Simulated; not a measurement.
# Energy ranking of Al3GaN4 structures

These are results of DFT PBE, scalar-relativistic, plane waves, PAW, not measurements. Settings: cutoff 420 eV, Γ-centred meshes spaced at most about 0.3 Å⁻¹, and about 0.25 Å⁻¹ or finer for metals (2π included), Gaussian smearing. No spin polarisation.

The zero of energy is the elements' standard structures at the same level (N₂ as a molecule); no fitted shifts are applied.

Temperature and zero-point effects are left out. The comparison covers the computed candidates alone. No dispersion correction is applied, so the spacing and binding between layers, chains or molecules are poorly described (Immm), and this can change margins and order among such cells. Kohn–Sham gaps at this level usually fall short of measured ones. The zero gap of P4/mmm at 10.6 Å³/atom may come from the functional, which often closes small gaps.

Invented guesses and database cells were relaxed alike, and ends that match in structure were merged. ΔE counts from the first row. Coordination counts N atoms around Al and Ga (those within 1.25 times the shortest such distance or 1.15 times the sum of covalent radii; a plus sign parts nearer from farther groups; the shortest distance is added where it is long for a bond; a slash parts the counts of unlike sites). The ends were matched against large subsets of the Crystallography Open Database and the Materials Project, so a missing match doesn't prove that a structure is unreported.

```tsv
#	reached from	type and space group	atoms	Å³/atom	coordination	ΔE (meV/atom)	gap on mesh (eV)	in databases
1	a Materials Project cell	Pm (No. 6)	8	10.9	Al 4, Ga 4	0	3.37	Materials Project
2	Al and Ga ordered on zinc blende sites	I-42m (No. 121)	8	10.9	Al 4, Ga 4	12	3.30	no match
3	a Materials Project cell	P-43m (No. 215)	8	10.9	Al 4, Ga 4	14	3.30	Materials Project
4	Al and Ga ordered on zinc blende sites	P-4m2 (No. 115)	8	10.9	Al 4, Ga 4	15	3.21	no match
5	Al and Ga ordered on rock salt sites	P4/mmm (No. 123)	8	8.8	Al 6, Ga 6	265	2.33	no match
6	Al and Ga ordered on rock salt sites	Cmmm (No. 65)	8	8.8	Al 6, Ga 6	265	2.54	no match
7	Al and Ga ordered on rock salt sites	I4/mmm (No. 139)	8	8.8	Al 6, Ga 6	267	2.28	no match
8	Sc3FeC4 type (Immm)	Immm (No. 71)	8	12.5	Al 4+2/8 from 3.5 Å, Ga 4+4 from 3.3 Å	1219	0.00	no match
9	BaMg4Si3 type (P4/mmm)	P4/mmm (No. 123)	8	10.6	Al 4/8 from 2.3 Å, Ga 8 from 2.5 Å	1240	0.00	no match
```

The lowest: Space group Pm (No. 6), monoclinic, a = 5.083 Å, b = 3.151 Å, c = 5.455 Å, β = 90.0°. Al on its first site is surrounded by 4 N at 1.89–1.92 Å; Al on its second site is surrounded by 4 N at 1.91–1.92 Å; Al on its third site is surrounded by 4 N at 1.91–1.92 Å; Ga has 4 N at 1.95–1.98 Å; around N on its first site lie 3 Al at 1.91 Å and 1 Ga at 1.98 Å; 3 more sites not described. Its energy over the elements is −1.132 eV/atom. It lies below the elements, which doesn't yet make it stable against other compounds or structures. Materials Project cells can be hypothetical, and an observed structure of this formula, if there is one, may be missing.

```
CELL_PARAMETERS angstrom
5.08300 0.00000 0.00000
0.00000 3.15107 0.00000
-0.00382 0.00000 5.45536
ATOMIC_POSITIONS crystal
Al 0.50017 0.50000 0.16730
Al 0.00064 0.50000 0.83503
Al 0.00095 0.00000 0.33148
Ga 0.49941 0.00000 0.66622
N 0.11009 0.00000 0.66627
N 0.12284 0.50000 0.16717
N 0.62584 0.50000 0.84125
N 0.62367 0.00000 0.32528
```

The second: Space group I-42m (No. 121), tetragonal, a = 4.439 Å, c = 8.875 Å. Around Al on a site of symmetry -4 lie 4 N at 1.91 Å; Al on a site of symmetry -42m is surrounded by 4 N at 1.90 Å; Ga is surrounded by 4 N at 1.97 Å; around N lie 3 Al at 1.90–1.91 Å and 1 Ga at 1.97 Å. Counting N atoms around Al and Ga, the first and the second both have Al 4, Ga 4. Cells relaxed within their symmetry can be saddle points.

```yaml
crystal:
  lattice:
    - [-2.21962, 2.21962, 4.43738]
    - [2.21962, -2.21962, 4.43738]
    - [2.21962, 2.21962, -4.43738]
  atoms:
    - { symbol: Al, position: [0.75000, 0.25000, 0.50000] }
    - { symbol: Al, position: [0.25000, 0.75000, 0.50000] }
    - { symbol: Al, position: [0.50000, 0.50000, 0.00000] }
    - { symbol: Ga, position: [0.00000, 0.00000, 0.00000] }
    - { symbol: N, position: [0.61508, 0.12893, 0.00000] }
    - { symbol: N, position: [0.12893, 0.61508, 0.00000] }
    - { symbol: N, position: [0.87106, 0.87106, 0.48614] }
    - { symbol: N, position: [0.38492, 0.38492, 0.51385] }
```

Some candidate types were left out of the draw beforehand, so a known form may be missing.
